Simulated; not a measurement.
# MoC: a listed cell, distorted in several ways

A set of self-consistent runs on MoC under moves of single atoms, distortions that keep the symmetry, to map its energy surface near the listed cell.

Program: an electronic-structure code. Level of theory: DFT PBE, scalar-relativistic, plane waves, PAW. These are calculated values, not measurements.

### Step 1. The structure to begin with

It takes space group Fm-3m (No. 225, cubic). The conventional cell has a = 4.383 Å, b = 4.383 Å, c = 4.383 Å, α = 90.00°, β = 90.00°, γ = 90.00°. Mo (site symmetry m-3m) has 6 C at 2.19 Å as nearest neighbours. Around C (site symmetry m-3m) lie 6 Mo at 2.19 Å.

Coordinates:

```xyz
2
Lattice="0.0000 2.1916 2.1916 2.1916 0.0000 2.1916 2.1916 2.1916 0.0000" Properties=species:S:1:pos:R:3 pbc="T T T"
Mo    2.1916    2.1916    2.1916
C     0.0000    0.0000    0.0000
```

The structure comes from the Materials Project (structure only).

### Step 2. A change within the space group

Against the listed cell: strain xx, yy, zz, yz, xz, xy = -3.4, -3.4, -3.4, +0.0, +0.0, +0.0 %.

Input file input.yaml:

```yaml
crystal:
  lattice:
    - [0.0, 2.1163285736, 2.1163285736]
    - [2.1163285736, 0.0, 2.1163285736]
    - [2.1163285736, 2.1163285736, 0.0]
  atoms:
    - { symbol: Mo, position: [0.5, 0.5, 0.5] }
    - { symbol: C, position: [0.0, 0.0, 0.0] }
basis:
  ecutwfc: 420
kpoints:
  mp_grid: { grid: [16, 16, 16] }
hamiltonian:
  xc: pbe
scf:
  occupations: { method: gaussian, width: 0.1 }
output:
  forces: true
  stress: true
  eigenvalues: true
  write_density: true
  write_potential: true
  elf: true
  volumetric_format: npy
```

Launch:

```console
> dft run input.yaml --threads 1 --pin off --max-ram 1331MiB --backend cpu --events-out ev --progress --plain --runs-dir out
```

Log, cut to the lines that bear on the results:

```text
Warning: RAYON_NUM_THREADS=1 ignored (pool sized by the plan → 1); use --threads N
[...]
Pseudopotentials: kind: paw
Pseudopotential: Mo, paw, valence charge 14, recommended cutoff 420 eV (normal), Mo.paw
Pseudopotential: C, paw, valence charge 4, recommended cutoff 420 eV (normal), C.paw
Functional definition: PBE
[...]
Crystal: 2 atoms, lattice volume = 18.957 Å³
Basis set: ecut = 420 eV, 339 PW (Γ), exchange–correlation on 48×48×48 points (8 copies of the dense FFT grid, shifted against one another)
Bands: 13, of which v1, the nominal top of the filled ones, is band 9 counted from 1 (8 counted from 0)
Symmetry: 48 space group operations
Space group: Fm-3m (ITA 225), of the structure as read, at distance tolerance 2.7e-5 Å
k-points: 145 of 4096
[...]
SCF iter   1: F=—  HF=-5206.423168 eV  |F-HF|=—  |Δ(HF+E_count)|=         —  Δρ=4.70e-3  dr2=3.75e-3  ethr=1.77e-3  ⟨swp⟩=5.0  Hψ=22557  notcnv=0  defer=26
[...]
SCF iter   6: F=-5206.422945 eV  HF=-5206.422945 eV  |F-HF|=2.80e-9  |Δ(HF+E_count)|=   5.72e-8  Δρ=5.94e-6  dr2=4.25e-9  ethr=5.56e-10  ⟨swp⟩=10.3  Hψ=13521  notcnv=0
[...]
SCF converged after 6 iterations
Free energy (F): -5206.422945 eV
[...]
E sigma→0 (E₀):  -5206.420254 eV
Entropy (-TS):   -0.005383 eV (-2.691 meV/atom)
Fermi energy:    22.649369 eV
[...]
--- Forces (eV/Å), atoms counted from 1 ---
  atom   1  Mo     0.00000000    -0.00000000    -0.00000000
  atom   2  C     -0.00000000     0.00000000    -0.00000000
[...]
--- Stress (GPa, compression-positive) ---
       38.410966      -0.000000      -0.000000
       -0.000000      38.410966       0.000000
        0.000000       0.000000      38.410966
  P = ⅓ Tr σ = 38.4110 GPa (384.110 kbar)
--- Band table (eV; the first three rows and the last of 145) ---
  k-point 0: bands = ["-39.5467", "-13.2706", "-13.2706", "-13.2706", "7.6072", "19.7733", "19.7733", "19.7733", "21.4875", "21.4875", "21.8937", "21.8937", "21.8937", "31.7403", "32.8298", "45.9913", "45.9913"]
[...]
```

It took 3.3 s on 1 thread of an x86-64 CPU, shared host; peak memory 0.4 GiB.

Axes a, b and c in the maps are those of this run's conventional cell (a, b, c = 4.233, 4.233, 4.233 Å).

Density in a lattice plane of the grid's cell (edges 4.23 and 4.23 Å, at 0.000 of the third edge), which holds Mo and C.

Ten even steps from ' ' (0.31 e/Å³) to '@' (6.53 e/Å³):
```
::::::....    ..--**%%@@@@@@%%**--..    ....::::
::......        ::==**%%%%%%**==::        ......
....              ..--==++==--..              ..
                    ..........                  
                                                
......                                      ....
++==--..              ......              ..--==
%%%%**==::        ......::......        ::==**%%
@@@@%%**--..    ....::::::::::....    ..--**%%@@
@@@@@@**--..    ....::::::::::....    ..--**@@@@
@@@@%%**--..    ....::::::::::....    ..--**%%@@
%%%%**==::        ......::......        ::==**%%
++==--..              ......              ..--==
......                                      ....
                                                
                    ..........                  
....              ..--==++==--..              ..
::......        ::==**%%%%%%**==::        ......
::::::....    ..--**%%@@@@@@%%**--..    ....::::
::::::....    ..--**@@@@@@@@@@**--..    ....::::
```
Columns run along the first of these edges and rows up along the second, over one cell in 24 and 20 even steps from the bottom left corner. Atoms in the plane (fractional): Mo at (0.00, 0.50), Mo at (0.50, 0.00), C at (0.00, 0.00), C at (0.50, 0.50).

ELF in the same plane.

Ten even steps from '0' (0.01) to '9' (0.75):
```
137996347997579974369973
789996336899999863369998
999985324678888642358999
777654322345554322345677
433333333333433333333333
554322345677777654322345
887642358999999985324688
999863369998789996336899
579974369973137996347997
358974469851015896447985
579974369973137996347997
999863369998789996336899
888642358999999985324678
554322345677777654322345
433333333333433333333333
777654322345554322345677
999985324688887642358999
789996336899999863369998
137996347997579974369973
015896447985358974469851
```
Columns run along the first of these edges and rows up along the second, over one cell in 24 and 20 even steps from the bottom left corner. Atoms in the plane (fractional): Mo at (0.00, 0.50), Mo at (0.50, 0.00), C at (0.00, 0.00), C at (0.50, 0.50).

Both are smooth fields of the valence electrons: close to the nuclei they are not physical.

Maxima of ELF outside the ion cores: 0.76 in the shell around C, 0.7 Å from C.

### Step 3. Variant: hubbard.sites [{species: Mo, l: d, u_eff: 6.0}], hubbard.double_counting fll

input.yaml: that of step 2 with these lines changed.

```diff
@@ -14,2 +14,3 @@
   xc: pbe
+  hubbard: { sites: [{ species: Mo, l: d, u_eff: 6.0 }], double_counting: fll }
 scf:
@@ -18,7 +19,3 @@
   forces: true
+  eigenvalues: true
   stress: true
-  eigenvalues: true
-  write_density: true
-  write_potential: true
-  elf: true
-  volumetric_format: npy
```

Launch:

```console
> dft run input.yaml --threads 1 --pin off --max-ram 1331MiB --backend cpu --events-out ev --progress --plain --runs-dir out
```

Log, cut to the lines that bear on the results:

```text
Warning: RAYON_NUM_THREADS=1 ignored (pool sized by the plan → 1); use --threads N
Mo: projections on atomic orbitals take those of the free atom [Ar 3d10] 4s2 4p6 4d5 5s1, of charge +0.00 (hamiltonian.pseudopotentials.projection_atoms); the dataset's partial waves leave at most 6.0e-6 of an orbital's norm unspanned inside its sphere
C: projections on atomic orbitals take those of the free atom [He] 2s2 2p2, of charge +0.00 (hamiltonian.pseudopotentials.projection_atoms); the dataset's partial waves leave at most 3.7e-9 of an orbital's norm unspanned inside its sphere
[...]
Pseudopotentials: kind: paw
Pseudopotential: Mo, paw, valence charge 14, recommended cutoff 420 eV (normal), Mo.paw
Pseudopotential: C, paw, valence charge 4, recommended cutoff 420 eV (normal), C.paw
Functional definition: PBE
[...]
Crystal: 2 atoms, lattice volume = 18.957 Å³
[...]
SCF iter   8: F=-5198.934998 eV  HF=-5198.934998 eV  |F-HF|=1.97e-8  |Δ(HF+E_count)|=   8.61e-8  Δρ=1.32e-5  dr2=3.63e-8  ethr=5.56e-10  ⟨swp⟩=9.8  Hψ=12825  notcnv=0
[...]
SCF converged after 8 iterations
Free energy (F): -5198.934998 eV
[...]
E sigma→0 (E₀):  -5198.932016 eV
Entropy (-TS):   -0.005964 eV (-2.982 meV/atom)
Fermi energy:    22.590404 eV
[...]
--- Forces (eV/Å), atoms counted from 1 ---
  atom   1  Mo     0.00000000     0.00000000    -0.00000000
  atom   2  C     -0.00000000     0.00000000    -0.00000000
[...]
--- Stress (GPa, compression-positive) ---
       38.485027       0.000000       0.000000
        0.000000      38.485027       0.000000
        0.000000      -0.000000      38.485027
  P = ⅓ Tr σ = 38.4850 GPa (384.850 kbar)
--- Band table (eV; the first three rows and the last of 145) ---
  k-point 0: bands = ["-39.5642", "-13.2868", "-13.2868", "-13.2868", "7.6068", "19.6393", "19.6393", "19.6393", "21.6601", "21.6601", "21.8938", "21.8938", "21.8938", "31.7435", "32.8361", "45.9866", "45.9866"]
[...]
Occupation matrices written to <dir>
```

Run time: 5.5 s. Hardware: 1 thread of an x86-64 CPU, shared host; peak memory 0.42 GiB.

```
    run     ending                                        energy change  pressure (GPa)  gap (eV)  force (eV/Å)  cycles   time
 step 2  converged                                                    0            38.4      0.00          0.00       6  3.3 s
variant  converged  +3.74 eV/atom (U changed: no physical gain or loss)            38.5      0.00          0.00       8  5.5 s
```

Changing the Hubbard U moves the energy by +3.74 eV/atom. The U term adds an energy of its own, so the shift says nothing about which run is better.

### Step 4. A single atom displaced

The change: atom 2 (C) moved by 0.23 Å.

Input file input.yaml:

```yaml
crystal:
  lattice:
    - [0.0, 2.191565, 2.191565]
    - [2.191565, 0.0, 2.191565]
    - [2.191565, 2.191565, 0.0]
  atoms:
    - { symbol: Mo, position: [0.5, 0.5, 0.5] }
    - { symbol: C, position: [0.0513331797, 0.0513331797, -0.0513331797] }
basis:
  ecutwfc: 420
kpoints:
  mp_grid: { grid: [14, 14, 14] }
hamiltonian:
  xc: pbe
scf:
  occupations: { method: gaussian, width: 0.1 }
output:
  forces: true
  stress: true
  eigenvalues: true
```

Launch:

```console
> dft run input.yaml --threads 1 --pin off --max-ram 1331MiB --backend cpu --events-out ev --progress --plain --runs-dir out
```

Log, cut to the lines that bear on the results:

```text
Warning: RAYON_NUM_THREADS=1 ignored (pool sized by the plan → 1); use --threads N
[...]
Pseudopotentials: kind: paw
Pseudopotential: Mo, paw, valence charge 14, recommended cutoff 420 eV (normal), Mo.paw
Pseudopotential: C, paw, valence charge 4, recommended cutoff 420 eV (normal), C.paw
Functional definition: PBE
[...]
Crystal: 2 atoms, lattice volume = 21.052 Å³
Basis set: ecut = 420 eV, 411 PW (Γ), exchange–correlation on 48×48×48 points (8 copies of the dense FFT grid, shifted against one another)
Bands: 13, of which v1, the nominal top of the filled ones, is band 9 counted from 1 (8 counted from 0)
Symmetry: 8 space group operations
Space group: I4mm (ITA 107), of the structure as read, at distance tolerance 2.8e-5 Å
k-points: 244 of 2744 (time reversal used)
[...]
SCF iter   1: F=—  HF=-5206.464161 eV  |F-HF|=—  |Δ(HF+E_count)|=         —  Δρ=4.82e-3  dr2=2.54e-3  ethr=1.77e-3  ⟨swp⟩=5.1  Hψ=16306  notcnv=0
[...]
SCF iter   6: F=-5206.464601 eV  HF=-5206.464601 eV  |F-HF|=3.47e-9  |Δ(HF+E_count)|=   1.59e-8  Δρ=5.97e-6  dr2=5.21e-9  ethr=5.45e-10  ⟨swp⟩=2.3  Hψ=11518  notcnv=0
[...]
SCF converged after 6 iterations
Free energy (F): -5206.464601 eV
[...]
E sigma→0 (E₀):  -5206.460777 eV
Entropy (-TS):   -0.007648 eV (-3.824 meV/atom)
Fermi energy:    19.973505 eV
[...]
--- Forces (eV/Å), atoms counted from 1 ---
  atom   1  Mo     0.00000000     0.00000000     1.63999800
  atom   2  C     -0.00000000     0.00000000    -1.63989839
[...]
--- Stress (GPa, compression-positive) ---
       -2.946126       0.000000       0.000000
        0.000000      -2.946126       0.000000
        0.000000       0.000000      16.769063
  P = ⅓ Tr σ = 3.6256 GPa (36.256 kbar)
--- Band table (eV; the first three rows and the last of 244) ---
  k-point 0: bands = ["-42.0282", "-15.9053", "-15.8191", "-15.8191", "5.8204", "16.7937", "16.7937", "17.2352", "17.6567", "19.1037", "20.4886", "20.4886", "21.7706"]
[...]
```

Wall time 4.5 s (1 thread of an x86-64 CPU, shared host); peak memory 0.45 GiB.

### Step 5. Changing settings: dr2_threshold 1.0e-06

input.yaml: that of step 4 with these lines changed.

```diff
@@ -16,5 +16,6 @@
   occupations: { method: gaussian, width: 0.1 }
+  convergence: { dr2_threshold: 1.0e-06 }
 output:
   forces: true
+  eigenvalues: true
   stress: true
-  eigenvalues: true
```

Launch:

```console
> dft run input.yaml --threads 1 --pin off --max-ram 1331MiB --backend cpu --events-out ev --progress --plain --runs-dir out
```

Log, cut to the lines that bear on the results:

```text
Warning: scf.convergence.dr2_threshold = 1e-6 eV is looser than this run's default, which is 1e-7 eV or tighter. The error in the forces grows as the threshold's square root, so leave the key out unless less accurate forces are enough
Warning: output.stress: scf.convergence.dr2_threshold = 1e-6 eV is looser than the 2e-10 eV advised for a printed stress (1e-10 eV for each atom of the cell: 2). What an SCF threshold leaves in a stress goes as its square root, and in the free energy as the threshold itself, and one [...]
Warning: RAYON_NUM_THREADS=1 ignored (pool sized by the plan → 1); use --threads N
[...]
Pseudopotentials: kind: paw
Pseudopotential: Mo, paw, valence charge 14, recommended cutoff 420 eV (normal), Mo.paw
Pseudopotential: C, paw, valence charge 4, recommended cutoff 420 eV (normal), C.paw
Functional definition: PBE
[...]
Crystal: 2 atoms, lattice volume = 21.052 Å³
Basis set: ecut = 420 eV, 411 PW (Γ), exchange–correlation on 48×48×48 points (8 copies of the dense FFT grid, shifted against one another)
Bands: 13, of which v1, the nominal top of the filled ones, is band 9 counted from 1 (8 counted from 0)
Symmetry: 8 space group operations
Space group: I4mm (ITA 107), of the structure as read, at distance tolerance 2.8e-5 Å
k-points: 244 of 2744 (time reversal used)
[...]
SCF iter   1: F=—  HF=-5206.464161 eV  |F-HF|=—  |Δ(HF+E_count)|=         —  Δρ=4.82e-3  dr2=2.54e-3  ethr=1.77e-3  ⟨swp⟩=5.1  Hψ=16306  notcnv=0
[...]
SCF iter   6: F=-5206.464601 eV  HF=-5206.464601 eV  |F-HF|=3.46e-9  |Δ(HF+E_count)|=   1.59e-8  Δρ=5.97e-6  dr2=5.20e-9  ethr=5.45e-10  ⟨swp⟩=2.0  Hψ=11083  notcnv=0
[...]
SCF converged after 6 iterations
Free energy (F): -5206.464601 eV
[...]
E sigma→0 (E₀):  -5206.460777 eV
Entropy (-TS):   -0.007648 eV (-3.824 meV/atom)
Fermi energy:    19.973505 eV
[...]
--- Forces (eV/Å), atoms counted from 1 ---
  atom   1  Mo     0.00000000     0.00000000     1.63999983
  atom   2  C     -0.00000000     0.00000000    -1.63989853
[...]
--- Stress (GPa, compression-positive) ---
       -2.946124       0.000000       0.000000
        0.000000      -2.946124       0.000000
        0.000000       0.000000      16.769069
  P = ⅓ Tr σ = 3.6256 GPa (36.256 kbar)
--- Band table (eV; the first three rows and the last of 244) ---
  k-point 0: bands = ["-42.0282", "-15.9053", "-15.8191", "-15.8191", "5.8204", "16.7937", "16.7937", "17.2352", "17.6567", "19.1037", "20.4886", "20.4886", "21.7706"]
[...]
```

Wall time 4.8 s (1 thread of an x86-64 CPU, shared host); peak memory 0.45 GiB.

```
    run     ending  energy change  pressure (GPa)  gap (eV)  force (eV/Å)  cycles   time
 step 4  converged              0             3.6      0.00          1.64       6  4.5 s
variant  converged   0.0 meV/atom             3.6      0.00          1.64       6  4.8 s
```

Energy and cycle count are those of the reference, so the change (convergence setting) left the result and the number of cycles as they were.

### Step 6. Results

```
step                             case  energy (meV/atom)  pressure (GPa)  largest force (eV/Å)  gap on the mesh (eV)
   2  a change within the space group               +0.0            38.4                  0.00                  0.00
   4          a single atom displaced             -20.3*             3.6                  1.64                  0.00
```

Energies are counted from step 2, with the smearing taken to zero; a star marks another k mesh, which can shift energies by itself, so starred rows don't rank against the others. A gap of 0.00 means none on the mesh at this level.

**Reading.** Among the distorted cells of the listed formula and level the largest force, 1.64 eV/Å, comes in step 4, shared by 2 atoms. The distorted cells of the listed formula and level show no gap on the mesh.
